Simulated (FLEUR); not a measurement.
# In (Im-3m) in FLEUR: a series of runs, part 2 of 2

FLEUR MaX-R8.1 (later development tree). The steps go on from the part before.

## 3. Equation of state, LDA, 25.08 Å³/atom (volume scaled by 0.94)

Contents of inp.xml:

```xml
<?xml version="1.0" encoding="UTF-8" standalone="no"?>
<fleurInput fleurInputVersion="0.39">
   <comment>
      In                                                                                                  
   </comment>
   <calculationSetup>
      <cutoffs Kmax="4.1" Gmax="12.7" GmaxXC="12.7" numbands="0"/>
      <scfLoop itmax="60" minDistance="0.00001" maxIterBroyd="15" imix="Anderson" alpha="0.05" precondParam="0.0" spinf="2.0" sdNocoIR="T"/>
      <coreElectrons ctail="T" frcor="F" kcrel="0" coretail_lmax="0"/>
      <xcFunctional name="vwn" relativisticCorrections="F"/>
      <magnetism jspins="1"/>
      <soc l_soc="F" theta="0.0" phi="0.0" spav="F"/>
      <expertModes spex="0" secvar="F"/>
      <geometryOptimization l_f="F" forcealpha="1.0" forcemix="BFGS" epsdisp="0.00001" epsforce="0.00001"/>
      <ldaU l_linMix="F" mixParam="0.05" spinf="1.0"/>
   </calculationSetup>
   <cell>
      <bzIntegration valenceElectrons="21.0" mode="hist" fermiSmearingEnergy="0.00183747">
         <kPointListSelection listName="default-1"/>
         <!-- k-points included here -->
         <xi:include xmlns:xi="http://www.w3.org/2001/XInclude" href="kpts.xml"> </xi:include>
      </bzIntegration>
      <!-- symmetry operations included here -->
      <xi:include xmlns:xi="http://www.w3.org/2001/XInclude" href="sym.xml"> </xi:include>
      <bulkLattice scale="0.9795861087">
         <bravaisMatrix>
            <row-1>   -3.5574571262468848     3.5574571262468848     3.5574571262468848</row-1>
            <row-2>    3.5574571262468848    -3.5574571262468848     3.5574571262468848</row-2>
            <row-3>    3.5574571262468848     3.5574571262468848    -3.5574571262468848</row-3>
         </bravaisMatrix>
      </bulkLattice>
   </cell>
   <atomSpecies>
      <species name="Indium (In)" element="In" atomicNumber="49">
         <mtSphere radius="2.66" gridPoints="879" logIncrement="0.015"/>
         <atomicCutoffs lmax="10" lnonsphr="10"/>
         <electronConfig flipSpins="F">
            <coreConfig>(1s1/2) (2s1/2) (2p1/2) (2p3/2) (3s1/2) (3p1/2) (3p3/2) (3d3/2) (3d5/2)</coreConfig>
            <valenceConfig>(4s1/2) (4p1/2) (4p3/2) (5s1/2) (4d3/2) (4d5/2) (5p1/2) (5p3/2)</valenceConfig>
            <stateOccupation state="(5p1/2)" spinUp="0.166667" spinDown="0.166667"/>
            <stateOccupation state="(5p3/2)" spinUp="0.333333" spinDown="0.333333"/>
         </electronConfig>
         <energyParameters s="5" p="5" d="4" f="4"/>
         <lo type="SCLO" l="0" n="4" eDeriv="0"/>
         <lo type="SCLO" l="1" n="4" eDeriv="0"/>
         <lo type="SCLO" l="1" n="4" eDeriv="1"/>
         <lo type="SCLO" l="2" n="4" eDeriv="2"/>
         <lo type="SCLO" l="3" n="4" eDeriv="2"/>
      </species>
   </atomSpecies>
   <atomGroups>
      <atomGroup species="Indium (In)">
         <relPos label="                   1">.0000000000 .0000000000 .0000000000</relPos>
         <force calculate="T" relaxXYZ="TTT"/>
      </atomGroup>
   </atomGroups>
   <output dos="F" band="F" slice="F">
      <checks vchk="F" cdinf="F"/>
      <bandDOS minEnergy="-.5*Htr" maxEnergy="0.5*Htr" sigma="0.015" storeEVData="T"/>
      <vacuumDOS vacdos="F" integ="F" star="F" nstars="0" locx1="0.0" locy1="0.0" locx2="0.0" locy2="0.0" nstm="0" tworkf="0.0"/>
      <unfoldingBand unfoldBand="F" supercellX="1" supercellY="1" supercellZ="1"/>
      <plotting iplot="0" polar="F">
         <plot TwoD="T" vec1="  1.0  0.0  0.0" vec2="  0.0  1.0  0.0" vec3="  0.0  0.0  1.0" zero="  0.0  0.0  0.0" file="plot"/>
      </plotting>
      <chargeDensitySlicing numkpt="0" minEigenval="0.0" maxEigenval="0.0" nnne="0" pallst="F"/>
      <specialOutput eonly="F"/>
      <moessbauerParams electricFieldGradient="T" isomerShift="T" coreHyperfine="T" valenceHyperfine="T"/>
      <magneticCircularDichroism mcd="F" energyLo="-10.0" energyUp="0.0"/>
   </output>
  <!-- We include the file relax.xml here to enable relaxations (see documentation) -->
  <xi:include xmlns:xi="http://www.w3.org/2001/XInclude" href="relax.xml"> <xi:fallback/> </xi:include>
</fleurInput>
```

Potentials or basis: all-electron, FLAPW.

The run is started by

```
$ inpgen -f crystal.txt -profile fastHighL
$ # inp.xml edited to the form shown
$ fleur_MPI
```

What it wrote:

```text
Welcome to FLEUR        (www.flapw.de)
      MaX-Release 8.1          (www.max-centre.eu)

 ========== k-point set info ==========
 Selected k-point list: default-1
 k-point list type: mesh
 10 x 10 x 10
 Number of k points: 47

 ------------Calculation Setup---------------------------
 Number of MPI-tasks      :            1
 Number of PE/node        :            1
 Number of OMP-threads    :            1
 Most efficient MPI parallelization for:
           1          47
 Additional eigenvalue parallelization possible
 Number of basis functions:          247
 Approximate size of matrices (H+S) per k-point:         0.001 GB
 --------------------------------------------------------
 Iteration:     1   Distance:       4.43965773 me/bohr^3
 Iteration:     2   Distance:       4.09824903 me/bohr^3
 Iteration:     3   Distance:       1.86815734 me/bohr^3
 Iteration:     4   Distance:       0.17325517 me/bohr^3
 Iteration:     5   Distance:       0.17671021 me/bohr^3
 Iteration:     6   Distance:       0.05077283 me/bohr^3
 Iteration:     7   Distance:       0.00592192 me/bohr^3
 Iteration:     8   Distance:       0.00131691 me/bohr^3
 Iteration:     9   Distance:       0.00007100 me/bohr^3
 Iteration:    10   Distance:       0.00010449 me/bohr^3
 Iteration:    11   Distance:       0.00000485 me/bohr^3

 ********************************************************************
 Run finished successfully
 Stop message:
   all done
 ********************************************************************
```

out.xml (last iteration):

```text
<iteration numberForCurrentRun="   11" overallNumber="   11">
         <energyParameters units="Htr">
            <atomicEP atomType="1" spin="1" branch="5s" branchLowest="-3.97" branchHighest="0.83" value="0.0564969921"/>
            <atomicEP atomType="1" spin="1" branch="5p" branchLowest="-2.44" branchHighest="1.44" value="0.2504831209"/>
            <atomicEP atomType="1" spin="1" branch="4d" branchLowest="-15.48" branchHighest="-0.22" value="-0.2575923976"/>
            <atomicEP atomType="1" spin="1" branch="4f" branchLowest="-9.99" branchHighest="1.91" value="0.5885193556"/>
            <loAtomicEP atomType="1" spin="1" branch="4s" branchLowest="-28.49" branchHighest="-3.97" value="-3.9683572616"/>
            <loAtomicEP atomType="1" spin="1" branch="4p" branchLowest="-23.40" branchHighest="-2.44" value="-2.4536508004"/>
            <loAtomicEP atomType="1" spin="1" branch="4p" branchLowest="-23.40" branchHighest="-2.44" value="-2.4536508004"/>
            <loAtomicEP atomType="1" spin="1" branch="4d" branchLowest="-15.48" branchHighest="-0.22" value="-0.2681294234"/>
            <loAtomicEP atomType="1" spin="1" branch="4f" branchLowest="-9.99" branchHighest="1.91" value="0.5885214507"/>
         </energyParameters>
         <eigenvalues>
[... 67 lines left out ...]
            </sumOfEigenvalues>
            <densityCoulombPotentialIntegral value="-9505.3899345886"/>
            <densityEffectivePotentialIntegral value="-9710.6861286268"/>
            <chargeDenXCDenIntegral value="-154.8204136916"/>
            <FockExchangeEnergyValence value="0.0000000000"/>
            <FockExchangeEnergyCore value="0.0000000000"/>
            <atomTypeDependentContributions atomType="1">
               <electronNucleiInteractionDifferentMTs value="7124.3683710358"/>
               <MadelungTerm value="-20.1759265125"/>
            </atomTypeDependentContributions>
            <tkbTimesEntropy value="0.0001976762"/>
            <freeEnergy value="-5878.1141030981"/>
            <extrapolationTo0K value="-5878.1140042600"/>
         </totalEnergy>
         <densityConvergence units="me/bohr^3">
            <chargeDensity spin="1" distance="0.0000048506"/>
         </densityConvergence>
      </iteration>
```

Wall time 12 s (1 thread of Arm Neoverse V2, shared host); peak memory 0.09 GiB.

What came out:

```
Free energy                                           : -159951.6333 eV
Band gap on the k mesh                                : none (metal or under the smearing width)
Valence electrons inside the program's atomic spheres : In 19.48 (radii In 2.66 bohr)
```

## 4. Equation of state, LDA, 25.62 Å³/atom (volume scaled by 0.96)

Edit inp.xml of step 3 so:

```diff
@@ -24,3 +24,3 @@
       <xi:include xmlns:xi="http://www.w3.org/2001/XInclude" href="sym.xml"> </xi:include>
-      <bulkLattice scale="0.9795861087">
+      <bulkLattice scale="0.9864848297">
          <bravaisMatrix>
```

The run is started by

```
$ inpgen -f crystal.txt -profile fastHighL
$ # inp.xml edited to the form shown
$ fleur_MPI
```

It took 12 s on 1 thread of Arm Neoverse V2, shared host; peak memory 0.09 GiB.

Results (log left out):

* Free energy: -159951.6300 eV
* Band gap on the k mesh: none (metal or under the smearing width)
* Valence electrons inside the program's atomic spheres: In 19.47 (radii In 2.66 bohr)

## 5. Equation of state, LDA, 26.69 Å³/atom

Edit inp.xml of step 4 so:

```diff
@@ -24,3 +24,3 @@
       <xi:include xmlns:xi="http://www.w3.org/2001/XInclude" href="sym.xml"> </xi:include>
-      <bulkLattice scale="0.9864848297">
+      <bulkLattice scale="1.0000000000">
          <bravaisMatrix>
```

The run is started by

```
$ inpgen -f crystal.txt -profile fastHighL
$ # inp.xml edited to the form shown
$ fleur_MPI
```

Run time: 12 s. Hardware: 1 thread of Arm Neoverse V2, shared host; peak memory 0.09 GiB.

Results (log left out):

```yaml
Free_energy: -159951.6156 eV
Band_gap_on_the_k_mesh: none (metal or under the smearing width)
Valence_electrons_inside_the_program's_atomic_spheres: In 19.44 (radii In 2.66 bohr)
```

## 6. Equation of state, LDA, 27.75 Å³/atom (volume scaled by 1.04)

Edit inp.xml of step 5 so:

```diff
@@ -24,3 +24,3 @@
       <xi:include xmlns:xi="http://www.w3.org/2001/XInclude" href="sym.xml"> </xi:include>
-      <bulkLattice scale="1.0000000000">
+      <bulkLattice scale="1.0131594038">
          <bravaisMatrix>
```

Potentials or basis: all-electron, FLAPW.

The run is started by

```
$ inpgen -f crystal.txt -profile fastHighL
$ # inp.xml edited to the form shown
$ fleur_MPI
```

It took 13 s on 1 thread of Arm Neoverse V2, shared host; peak memory 0.09 GiB.

It converged, with:

```
Free energy                                           : -159951.5925 eV
Band gap on the k mesh                                : none (metal or under the smearing width)
Valence electrons inside the program's atomic spheres : In 19.41 (radii In 2.66 bohr)
```

## 7. Equation of state, LDA, 28.29 Å³/atom (volume scaled by 1.06)

Edit inp.xml of step 6 so:

```diff
@@ -24,3 +24,3 @@
       <xi:include xmlns:xi="http://www.w3.org/2001/XInclude" href="sym.xml"> </xi:include>
-      <bulkLattice scale="1.0131594038">
+      <bulkLattice scale="1.0196128224">
          <bravaisMatrix>
```

The run is started by

```
$ inpgen -f crystal.txt -profile fastHighL
$ # inp.xml edited to the form shown
$ fleur_MPI
```

Run time: 13 s. Hardware: 1 thread of Arm Neoverse V2, shared host; peak memory 0.09 GiB.

The run converged. Its results:

| Quantity | Value |
| --- | --- |
| Free energy | -159951.5783 eV |
| Band gap on the k mesh | none (metal or under the smearing width) |
| Valence electrons inside the program's atomic spheres | In 19.40 (radii In 2.66 bohr) |

## 8. Equation of state, LDA

Potentials or basis: all-electron, FLAPW.

No new run: the results of the series are fitted here.

What came out:

```
Equilibrium volume : 24.79 Å³/atom (rough: see the caveat)
Bulk modulus       : 46 GPa (rough)
```

Energy against volume, from the lowest point:
| volume (Å³/atom) | energy (meV/atom) |
| --- | --- |
| 25.085 | 0.00 |
| 25.618 | 3.26 |
| 26.686 | 17.66 |
| 27.753 | 40.79 |
| 28.287 | 55.01 |

Caveat: the minimum lies near or beyond the end of the volumes run.
